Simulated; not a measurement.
# NaP₂H₅O₆: ¹⁷O NMR of the central transition

Cell: a Materials Project structure (computed, not necessarily an observed phase).

```cif
data_NaP2H5O6
_symmetry_space_group_name_H-M 'Cc'
_symmetry_Int_Tables_number 9
_cell_length_a 10.4663
_cell_length_b 5.9664
_cell_length_c 9.8889
_cell_angle_alpha 90.000
_cell_angle_beta 90.845
_cell_angle_gamma 90.000
loop_
_atom_site_label
_atom_site_type_symbol
_atom_site_symmetry_multiplicity
_atom_site_Wyckoff_symbol
_atom_site_fract_x
_atom_site_fract_y
_atom_site_fract_z
Na Na 4 a 0.5025 0.4824 0.4902
H3 H 4 a 0.6659 0.0022 0.9559
H5 H 4 a 0.3315 0.9973 0.0407
H7 H 4 a 0.8237 0.8453 0.2316
H8 H 4 a 0.6632 0.3127 0.2299
H11 H 4 a 0.4833 0.1573 0.7759
P13 P 4 a 0.6626 0.9941 0.0971
P15 P 4 a 0.3266 0.9945 0.8990
O17 O 4 a 0.8037 0.9349 0.1390
O18 O 4 a 0.6312 0.2432 0.1360
O19 O 4 a 0.5638 0.8273 0.1434
O23 O 4 a 0.1948 0.0767 0.8541
O24 O 4 a 0.3640 0.7600 0.8520
O25 O 4 a 0.4352 0.1730 0.8652
```

One atom of each set is listed; the run and its k-mesh use a cell of 28 atoms with edges of 6.02, 6.02, 9.89 Å.

Method: Kohn–Sham DFT, r2SCAN, plane waves and PAW, scalar-relativistic, 500 eV cutoff, Γ-centred 4×4×2 k-points, Fermi–Dirac smearing 0.02 eV.

¹⁷O has I = 5/2 and Q = -25.58 mb (Pyykkö 2018); at 18.8 T its Larmor frequency is ν₀ = 108.6 MHz. Only the quadrupole interaction is simulated: positions count from each site's isotropic chemical shift, and J coupling is left out, as are shift anisotropy and dipolar coupling, which fast spinning averages.

Q: Give C_Q, η, the quadrupolar product P_Q = |C_Q|(1 + η²/3)^½, the second-order isotropic shift and the breadth of the pattern (fast magic-angle spinning) for each O site.

A: 

```tsv
site	first shell	C_Q (MHz)	η	P_Q (MHz)	δ_QIS (ppm)	breadth (kHz)
O17	1 H at 1.08 Å, 1 P at 1.57 Å, angle 120°; also 1 Na at 2.61 Å	-6.61	0.74	7.18	-26.3	6.52
O18	1 H at 1.07 Å, 1 P at 1.57 Å, angle 121°; also 1 Na at 2.55 Å	-6.70	0.79	7.36	-27.6	6.80
O19	1 P at 1.51 Å; also 1 H at 1.57 Å, 1 Na at 2.47 Å	-4.98	0.37	5.10	-13.2	3.31
O23	1 P at 1.52 Å; also 1 H at 1.43 Å, 1 Na at 2.46 Å	-5.20	0.47	5.38	-14.7	3.72
O24	1 P at 1.53 Å; also 1 H at 1.41 Å, 1 Na at 2.45 Å	-5.29	0.41	5.43	-15.0	3.77
O25	1 H at 1.03 Å, 1 P at 1.60 Å, angle 119°; also 1 Na at 2.49 Å	-7.11	0.86	7.93	-32.0	7.81
```

δ_QIS = −(ν_Q²/30ν₀²)[I(I+1) − 3/4](1 + η²/3) × 10⁶ ppm with ν_Q = 3|C_Q|/[2I(2I−1)]; it falls as 1/B₀² in ppm, and the breadth as 1/B₀ in kHz.

At O19, O23 and O24 V_zz points along its bond to P (within 7°) in each case. At O17 V_zz runs parallel to the line that joins its two neighbours (within 8°).

The largest force is 0.5 eV/Å, so the atoms aren't at the calculated equilibrium and relaxing them would move these values.

Cost: the run behind this (28 atoms in its input) took 2 min of wall time on one thread of Arm Neoverse V1. The command was `dft run input.yaml --threads 1 --pin off --max-ram 2560MiB --backend cpu --events-out ev --progress --plain --runs-dir out`. The host was shared with other jobs. The program was a development build.
